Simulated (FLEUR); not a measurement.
**MnAu under changes of volume**

One of the cells (16.827 Å³/atom); the others are scaled copies at fixed shape and fractional positions:

```
Au Mn
1.0
     3.18872    0.00000    0.00000
     0.00000    3.18872    0.00000
     0.00000    0.00000    3.30986
Au Mn
1 1
Direct
  0.00000 0.00000 0.00000
  0.50000 0.50000 0.50000
```

The cell comes from a database or a generator and needn't be the stable form of this composition.

* Program: FLEUR MaX-R8.1 (later development tree)
* Functional: r2SCAN
* Potentials or basis: all-electron
* Basis: FLAPW
* Kmax: 4.14 1/bohr
* k mesh: 8 × 8 × 8
* Occupations: fermi-dirac, width 0.05 eV
* Spin: collinear spin, ferromagnetic start
* Starting moments: [0.0, 4.001] μB

```tsv
volume (Å³/atom)	energy over the lowest point (meV/atom)	moment (μB per cell)
15.818	14.36	4.28
16.154	3.47	4.30
16.827	0.00	4.34
17.500	16.18	4.39
17.837	?	?
```

**Question.** What does the run at 17.837 Å³/atom give?

**Answer.** Energy over the lowest point 30.16 meV/atom; moment 4.41 μB per cell.

Worked out: A Birch-Murnaghan fit of order 2 (a polynomial in V^(-2/3)) to the other rows has its minimum at 16.60 Å³/atom with B0 = V·E''(V) = 125 GPa at fixed shape and positions, which overstates the stiffness. It gives 30.71 meV/atom at 17.837 Å³/atom, against the run's 30.16. A straight line through the other rows of the moment, of slope 0.065 μB per Å³/atom, extrapolates to 4.41 μB, against the run's 4.41.

Energies are extrapolated to zero smearing.

Caveats: the meta-GGA is that of a development version, with a GGA for the radial functions and cores and without core tails.

Run times: 5 timed runs behind this (r2SCAN equation of state; inputs of 2 atoms) needed 2.9 to 3.1 min of wall time each (median 3.1 min), on one thread of Arm Neoverse V2. Launch command: `inpgen -f crystal.txt -profile fastHighL; fleur_MPI`. The hosts were shared, so the times are rough.
